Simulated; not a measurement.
Field gradients of BaH2 with Na replacing Ba from run to run

Cell of run 1: a supercell of BaH2 (space group Pnma) built from a COD entry, with all atoms left at the host's positions.

```cif
data_Ba7NaH16
_symmetry_space_group_name_H-M 'Cm'
_symmetry_Int_Tables_number 8
_cell_length_a 13.5840
_cell_length_b 8.3360
_cell_length_c 10.3865
_cell_angle_alpha 90.000
_cell_angle_beta 130.838
_cell_angle_gamma 90.000
loop_
_atom_site_label
_atom_site_type_symbol
_atom_site_symmetry_multiplicity
_atom_site_Wyckoff_symbol
_atom_site_fract_x
_atom_site_fract_y
_atom_site_fract_z
Na Na 2 a 0.0505 0.5000 0.1114
Ba2 Ba 2 a 0.5505 0.5000 0.1114
Ba3 Ba 4 b 0.8108 0.2500 0.6114
Ba5 Ba 2 a 0.4392 0.0000 0.3886
Ba6 Ba 2 a 0.4392 0.5000 0.3886
Ba7 Ba 4 b 0.6995 0.2500 0.8886
H9 H 2 a 0.0165 0.0000 0.8260
H10 H 2 a 0.0165 0.5000 0.8260
H11 H 4 b 0.5595 0.2500 0.3260
H13 H 2 a 0.6905 0.0000 0.6740
H14 H 2 a 0.6905 0.5000 0.6740
H15 H 4 b 0.2335 0.2500 0.1740
H17 H 2 a 0.8453 0.5000 0.0865
H18 H 2 a 0.3453 0.5000 0.0865
H19 H 4 b 0.4913 0.2500 0.5865
H21 H 2 a 0.2588 0.5000 0.4135
H22 H 2 a 0.7588 0.5000 0.4135
H23 H 4 b 0.9048 0.2500 0.9135
```

One atom of each set is listed; the run and its k-mesh use a cell of 24 atoms with edges of 8.89, 10.39, 7.97 Å.

Relaxed positions (PBE, cell held):

Na (0.0251, 0.5000, 0.1071)
Ba2 (0.5481, 0.5000, 0.1074)
Ba3 (0.8057, 0.2536, 0.6015)
Ba5 (0.4523, 0.0000, 0.4047)
Ba6 (0.4277, 0.5000, 0.3867)
Ba7 (0.7084, 0.2545, 0.8979)
H9 (0.0160, 0.0000, 0.8021)
H10 (0.9999, 0.5000, 0.7283)
H11 (0.5432, 0.2746, 0.3302)
H13 (0.7216, 0.0000, 0.7050)
H14 (0.6982, 0.5000, 0.6788)
H15 (0.2492, 0.2270, 0.2084)
H17 (0.8396, 0.5000, 0.0816)
H18 (0.3347, 0.5000, 0.0719)
H19 (0.4887, 0.2531, 0.5814)
H21 (0.2314, 0.5000, 0.4007)
H22 (0.7655, 0.5000, 0.4221)
H23 (0.9248, 0.2685, 0.9323)

All runs are DFT with the program (plane waves and PAW, scalar-relativistic unless spin–orbit coupling is named, Γ-centred meshes, Fermi–Dirac smearing where given) in this cell. Start moments of run 1 as typed (μB): 1 on each Na, none on the rest.

Run 1: PBE, with a start moment, atoms at the host's positions; 420 eV, 3×3×3 k-points, smearing 0.01 eV.
Run 2: PBE, with a start moment, atoms relaxed; 420 eV, 3×3×3 k-points, smearing 0.01 eV.
Run 3: r2SCAN, with a start moment, at the relaxed atoms; 500 eV, 3×3×3 k-points, smearing 0.01 eV.

| run | Na V_zz (η) | Ba3 V_zz (η) | Ba6 V_zz (η) | absolute moment (μB) |
| --- | --- | --- | --- | --- |
| 1 | -0.39 (0.10) | -7.42 (0.34) | -6.09 (0.35) | 0.6 |
| 2 | ? | ? | ? | ? |
| 3 | 0.76 (0.34) | 3.87 (0.58) | -5.04 (0.26) | 0.7 |

V_zz in 10²¹ V/m²; 3 of the 18 sets of like atoms are followed.

Q: Estimate the row of run 2.

A: Na: 0.72 (0.31); Ba3: 3.81 (0.52); Ba6: -5.26 (0.20); absolute moment (μB): 0.4. It lies nearest to run 3, from whose tensors on these sites it differs by 0.35 at most (largest principal value of the difference, on Ba3). Taken one at a time, the positions of the atoms (as given or relaxed) move the tensors on these sites by up to 8.26 (largest principal value of the change, on Ba6), the functional (r2SCAN with its higher cutoff) by 0.35 (Ba3). On some sites the largest principal value moves to another axis from run to run, and the sign of V_zz can flip with it. The absolute moment differs between the runs, so they don't all stand in one spin state.

The defect repeats with the cell of 24 atoms, so it feels its images: sites between two images don't show the values beside a lone defect, and zeros or small values of η there can come from the images' arrangement. Ba carries a gradient in the pure host already, so the values there aren't the defect's effect alone. Without spin–orbit coupling (the program notes it for Ba) the gradients can shift by some per cent, and by up to a factor of two, as the program warns. The relaxation keeps the site symmetry m of the start, so the impurity can move only within its mirror plane; a distortion that would localise the partly filled state isn't explored. In run 3 the program didn't check the stability of the electronic state in full, so a lower one may lie near. In run 1 the atoms aren't at the calculated equilibrium (largest force 0.38 eV/Å). In runs 1, 2, 3 the defect cell has no gap above 0.1 eV, so the values hang on the smearing and the k-mesh. The run lost most of its start moments on Na; a state with other moments may lie lower.

Timing: 3 timed runs behind this (inputs of 24 atoms) took 1.9 to 7.5 min of wall time each, on one thread of Intel Xeon Platinum 8488C (Sapphire Rapids). Launch command: `dft run input.yaml --threads 1 --pin off --max-ram 3072MiB --backend cpu --events-out ev --progress --plain --runs-dir out`. The machines were shared, so the times are rough. The program was a development build.
